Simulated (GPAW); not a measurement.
# Au (Fm-3m) in GPAW: a series of runs, part 3 of 3

GPAW 26.7.0. Earlier steps stand in the parts before.

**6. Equation of state, PBEsol+D3(BJ)**

Contents of run.py:

```python
from ase.calculators.mixing import SumCalculator
from ase.eos import EquationOfState
from ase.io import Trajectory
from ase.spacegroup import crystal
from ase.units import GPa
from dftd3.ase import DFTD3
from gpaw import GPAW, PW, setup_paths

setup_paths.insert(0, '.')

# Au 4a
atoms = crystal(['Au'],
                basis=[[0.0, 0.0, 0.0]],
                spacegroup=225, setting=1,  # Fm-3m
                cellpar=[4.07, 4.07, 4.07, 90.0, 90.0, 90.0],
                primitive_cell=True)

traj = Trajectory('eos.traj', 'w')
volumes, energies = [], []
for x in [0.94, 0.96, 0.98, 1.0, 1.02, 1.04, 1.06]:
    a = atoms.copy()
    a.set_cell(atoms.cell * x**(1 / 3), scale_atoms=True)
    calc = GPAW(mode=PW(600),
                xc='PBEsol',
                kpts={'size': (11, 11, 11), 'gamma': True},
                occupations={'name': 'fermi-dirac', 'width': 0.05},
                nbands=14,
                convergence={'density': 1e-05, 'energy': 1e-05},
                maxiter=150,
                txt=f'eos-{x:.2f}.txt')
    a.calc = SumCalculator([calc, DFTD3(method='pbesol', damping='d3bj')])
    energies.append(a.get_potential_energy())
    volumes.append(a.get_volume())
    p = -a.get_stress()[:3].mean() / GPa
    calc.write(f'eos-{x:.2f}.gpw')
    traj.write(a)
    print(f'{x:.2f} {volumes[-1]:10.4f} A^3 {energies[-1]:14.6f} eV {p:9.3f} GPa', flush=True)

v0, e0, B = EquationOfState(volumes, energies, eos='birchmurnaghan').fit()
print(f'V0 = {v0:.4f} A^3, E0 = {e0:.6f} eV, B0 = {B / GPa:.2f} GPa')
```

Potentials or basis: PAW data sets generated in the run's folder for this functional, pw.

On the command line:

```sh
> gpaw-setup -f PBEsol Au
> OMP_NUM_THREADS=1 python run.py
```

What it wrote:

```text
__  _  _
 | _ |_)|_||  |
 |__||  | ||/\| - 26.7.0

Input parameters:
  mode=PW(ecut=600.0),
  convergence={'density': 1e-05, 'energy': 1e-05},
  kpts=MonkhorstPack(size=(11, 11, 11), gamma=True),
  maxiter=150,
  nbands=14,
  occupations=Occupations(name='fermi-dirac', width=0.05),
  xc=XC(name='PBEsol')

Diagonalizing LCAO Hamiltonian
Converting LCAO to pw mode

       Au

Atoms  # Å, Bohr magnetons
|   | symbol |        x |        y |        z |    initial magnetic moments |
|---|--------|----------|----------|----------|-----------------------------|
| 0 |     Au | 0.000000 | 0.000000 | 0.000000 | ( 0.0000,  0.0000,  0.0000) |

Unit cell  # Å
| periodic |        x |        y |        z |  lengths |    angles |
|----------|----------|----------|----------|----------|-----------|
|      yes | 0.000000 | 1.993458 | 1.993458 | 2.819175 | 60.000000 |
|      yes | 1.993458 | 0.000000 | 1.993458 | 2.819175 | 60.000000 |
|      yes | 1.993458 | 1.993458 | 0.000000 | 2.819175 | 60.000000 |

Number of symmetries: 48
Symmetry operations  # r_c * U_cc + t_c -> r_c
|    | kind |            matrix            |
|----|------|------------------------------|
|  0 |  σ   |  1, 0, 0,  1, 0,-1,  1,-1, 0 |
|  1 |  C2  |  1, 0, 0,  1,-1, 0,  1, 0,-1 |
|  2 |  E   |  1, 0, 0,  0, 1, 0,  0, 0, 1 |
|  3 |  σ   |  1, 0, 0,  0, 0, 1,  0, 1, 0 |
|  4 |  C4  |  1, 0,-1,  1, 0, 0,  1,-1, 0 |
|  5 |  S6  |  1, 0,-1,  1,-1, 0,  1, 0, 0 |
|  6 |  σ   |  1, 0,-1,  0, 1,-1,  0, 0,-1 |
|  7 |  C3  |  1, 0,-1,  0, 0,-1,  0, 1,-1 |
|  8 |  S6  |  1,-1, 0,  1, 0, 0,  1, 0,-1 |
|  9 |  C4  |  1,-1, 0,  1, 0,-1,  1, 0, 0 |
| 10 |  C3  |  1,-1, 0,  0,-1, 1,  0,-1, 0 |
[... 112 lines left out ...]
eigensolver:
[... 26 lines left out ...]
convergence criteria:
- Maximum integral of absolute [dens]ity change: 1e-05 electrons / valence electron
- Maximum [total energy] change in last 3 cyles: 1e-05 eV / valence electron
- Maximum integral of absolute [eigenst]ate change: 4e-08 eV^2 / valence electron
maximum number of iterations: 150

SCF iterations
|iter     | |      energy | eigst |  dens |
|---------|-|-------------|-------|-------|
|iter:   1| |   -4.093555 | -0.35 |       |
|iter:   2| |   -4.028142 | -2.82 | -1.07 |
|iter:   3| |   -3.767011 | -2.21 | -1.12 |
|iter:   4| |   -3.763626 | -4.16 | -2.09 |
|iter:   5| |   -3.762415 | -4.11 | -2.37 |
|iter:   6| |   -3.762412 | -7.16 | -3.76 |
|iter:   7| |   -3.762411c| -7.33 | -4.07 |
|iter:   8| |   -3.762411c| -8.98c| -5.27c|

Converged in 8 steps
Energy contributions relative to reference atoms: (reference = -516455.655722)

Energy contributions:
  Kinetic:          -1.451951
  Coulomb:           1.085005
  Zero:              0.164133
  External:          0.000000
  Xc:               -3.558292
  Entropy:          -0.002612
  Spinorbit:         0.000000
  ----------------------------
  Free energy:      -3.763717
  Extrapolated:     -3.762411

dipole moment: (-13.673413, -13.673413, -13.673413)  # |e|*Ang

Fermi level: 11.038
Eigenvalues  # (at kpt = [0.000, 0.000, 0.000])
| band index |      eig [eV] | occ [0-2] |
|------------|---------------|-----------|
|          0 |         0.374 |     2.000 |
|          1 |         5.982 |     2.000 |
|          2 |         5.982 |     2.000 |
|          3 |         5.982 |     2.000 |
|          4 |         7.713 |     2.000 |
|          5 |         7.713 |     2.000 |
|          6 |        26.954 |     0.000 |
|          7 |        31.161 |     0.000 |
|          8 |        31.161 |     0.000 |
|          9 |        31.161 |     0.000 |
|         10 |        35.184 |     0.000 |
|         11 |        40.318 |     0.000 |
|         12 |        40.318 |     0.000 |
|         13 |        40.318 |     0.000 |

No gap
No difference between direct/indirect transitions

Stress tensor  # eV/Ang^3
|         x |         y |         z |
|-----------|-----------|-----------|
| -0.121051 | -0.000000 |  0.000000 |
| -0.000000 | -0.121051 |  0.000000 |
|  0.000000 |  0.000000 | -0.121051 |

# Writing to eos-0.94.gpw (mode='')
```

eos-0.98.txt:

```text
SCF iterations
|iter     | |      energy | eigst |  dens |
|---------|-|-------------|-------|-------|
|iter:   1| |   -4.154410 | -0.40 |       |
|iter:   2| |   -4.086454 | -2.87 | -1.07 |
|iter:   3| |   -3.825685 | -2.19 | -1.12 |
|iter:   4| |   -3.822723 | -4.27 | -2.07 |
|iter:   5| |   -3.821685 | -4.21 | -2.36 |
[... 35 lines left out ...]
|         10 |        34.094 |     0.000 |
|         11 |        38.752 |     0.000 |
|         12 |        38.752 |     0.000 |
|         13 |        38.752 |     0.000 |

No gap
No difference between direct/indirect transitions

Stress tensor  # eV/Ang^3
|         x |         y |         z |
|-----------|-----------|-----------|
| -0.055842 | -0.000000 |  0.000000 |
| -0.000000 | -0.055842 |  0.000000 |
|  0.000000 |  0.000000 | -0.055842 |

# Writing to eos-0.98.gpw (mode='')
```

Run time: 35 s. Hardware: 1 thread of AMD EPYC 9R45 (Zen 5), shared host; peak memory 0.19 GiB.

What came out:

* Equilibrium volume: 16.73 Å³/atom
* Bulk modulus: 197 GPa
* Pressure derivative of the bulk modulus: 5.8

Energy against volume, from the lowest point:
```tsv
volume (Å³/atom)	energy (meV/atom)
15.843	31.79
16.181	11.21
16.518	1.06
16.855	0.00
17.192	6.87
17.529	20.65
17.866	40.44
```

Caveat: with this Au data set, volumes or pressures lay over 1.5 % or 2 GPa off other programs in two to four cells of ten. The run has no spin-orbit coupling, so splittings on Au are missing.

**7. Overview**

| task | level | potentials or basis | spin | band path | band points | data set | spin axis theta (degrees) | spin axis phi (degrees) | pressure (GPa) |
| --- | --- | --- | --- | --- | --- | --- | --- | --- | --- |
| band structure | PBE | JTH PAW 2.0, PBE, pw | off | GXWKGLUWLK,UX | 80 | Au jth | - | - | 10.6 |
| band structure | LDA | PAW data sets generated in the run's folder for this functional, pw | off | GXWKGLUWLK,UX | 60 | - | - | - | 0.3 |
| band structure | PBEint | PAW data sets generated in the run's folder for this functional, pw | SOC, no magnetisation | GXWKGLUWLK,UX | 80 | - | 54.7 | 45 | 6.0 |
| equation of state | PBE | GPAW PAW data sets (gpaw-data 1.2.1), pw | off | - | - | - | - | - | - |
| equation of state | PBEsol+D3(BJ) | PAW data sets generated in the run's folder for this functional, pw | off | - | - | - | - | - | - |

Alike in all rows: cell as given; k mesh 11 × 11 × 11; cutoff (eV) 600; smearing fermi-dirac 0.05 eV.

Caveats: with this Au data set, volumes or pressures lay over 1.5 % or 2 GPa off other programs in two to four cells of ten (some runs); spin-orbit coupling is left out, which moves the levels of the heavy elements (some runs); the program truncates these outside data sets (some runs); spin-orbit coupling was added after a scalar SCF, so levels and gaps hold it while energy, forces, pressure and moments don't (some runs); this program's spin-orbit splittings come out too wide for heavy elements (some runs); the minimum lies near or beyond the end of the volumes run (some runs).

Total energies depend on the potentials used, so only differences within one code and one set of settings carry meaning.

**8. Against experiment**

Step 6. Measured bulk modulus of Au: 167 GPa (quoted in “Exploring toroidal anvil profiles for larger sample volumes above 4 Mbar”, 2024, pmc:11102561). This calculation gives 197 GPa (+17.8 %). The fit is for a static lattice scaled at fixed shape and fixed fractional positions.
